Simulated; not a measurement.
Input and command of a plane-wave DFT calculation:

```yaml
crystal:
  lattice:
    - [6.1926595338, 0.0, 0.0]
    - [0.0, 6.1926595338, 0.0]
    - [0.1016502223, 0.0, 5.0825111154]
  atoms:
    - { symbol: Ta, position: [0.3367309873, 0.1633006011, 0.4989504419] }
    - { symbol: Ta, position: [0.8367309873, 0.3366993989, 0.4989504419] }
    - { symbol: Ta, position: [0.1632690127, 0.3366993989, 0.0010495581] }
    - { symbol: Ta, position: [0.6632690127, 0.1633006011, 0.0010495581] }
    - { symbol: Ta, position: [0.8367309873, 0.6633006011, -0.0010495581] }
    - { symbol: Ta, position: [0.3367309873, 0.8366993989, -0.0010495581] }
    - { symbol: Ta, position: [0.6632690127, 0.8366993989, 0.5010495581] }
    - { symbol: Ta, position: [0.1632690127, 0.6633006011, 0.5010495581] }
    - { symbol: Si, position: [0.0, -0.0008206328, 0.25] }
    - { symbol: Si, position: [0.0, 0.0008206328, 0.75] }
    - { symbol: Si, position: [0.5, 0.4991793672, 0.75] }
    - { symbol: Si, position: [0.5, 0.5008206328, 0.25] }
basis:
  ecutwfc: 420
kpoints:
  mp_grid: { grid: [6, 6, 8] }
hamiltonian:
  xc: pbe
scf:
  occupations: { method: gaussian, width: 0.1 }
output:
  forces: true
  stress: true
  eigenvalues: true
relax:
  adjacent_minimum: "off"
  f_tol: 0.008
  max_steps: 40
```

```bash
dft run input.yaml --threads 1 --pin off --max-ram 2560MiB --backend cpu --events-out ev --progress --plain --runs-dir out
```

Processor: AMD EPYC 7R43 64-Core Processor (Zen 3), 1 thread, on a host shared with other jobs.

Problem. How long does it run, and how much memory does it take?

Solution. About 6.6 min on 1 thread of AMD EPYC 7R43 64-Core Processor (Zen 3), on a shared host, peak memory 1.2 GiB. It solves 72 bands at 104 k points (the mesh reduced by the symmetry that the task leaves, which can be less than the crystal's) with about 3839 plane waves, in 19 SCF iterations over 4 ionic steps.
